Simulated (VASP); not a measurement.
A run of VASP 6.6.1 is set up as follows.

File INCAR:

```
SYSTEM = CuCl2
PREC = Accurate
ENCUT = 520
EDIFF = 1E-7
ISMEAR = -1
SIGMA = 0.05
LREAL = .FALSE.
LASPH = .TRUE.
NELM = 80
ALGO = Normal
ISIF = 2
LWAVE = .FALSE.
LCHARG = .TRUE.
GGA = PE
LELF = .TRUE.
LVHAR = .TRUE.
NBANDS = 20
```

The input KPOINTS:

```
regular mesh
0
G
  6 6 6
  0 0 0
```

POSCAR

```
CuCl2
1.0
    4.5206480000      0.0000000000      0.0000000000
    0.0000000000      4.5206480000      0.0000000000
    0.0000000000      0.0000000000      4.3177120000
Cu Cl
1 2
Direct
    0.0000000000      0.0000000000      0.0000000000
    0.0000000000      0.5000000000      0.0000000000
    0.5000000000      0.0000000000      0.0000000000
```

Potentials or basis: VASP PAW PBE potentials, release 64 (Cu, Cl).

Launch:

```console
$ cat potpaw_PBE.64/Cu/POTCAR potpaw_PBE.64/Cl/POTCAR > POTCAR
$ mpirun -np 1 vasp_std > vasp.out
```

(1) Estimate the pressure.

(2) Estimate the band gap on the k mesh.

Results:

(1) 0.3 GPa.

(2) none (metal or under the smearing width).

Caveat: this functional lacks dispersion, which binds the layers, so the pressure and a relaxed spacing across them are unreliable; an odd number of electrons without spin polarisation forces a metal; a magnetic or distorted state may lie lower; the run has no spin polarisation; semilocal functionals often make such compounds metallic where correlation or magnetic order opens a gap, which also shifts bond lengths.

Cost: the PBE single point behind this (3 atoms in its input) took 36 s on one MPI rank of Intel Xeon 6975P-C (Granite Rapids). The host was shared with other jobs, which can slow a run.
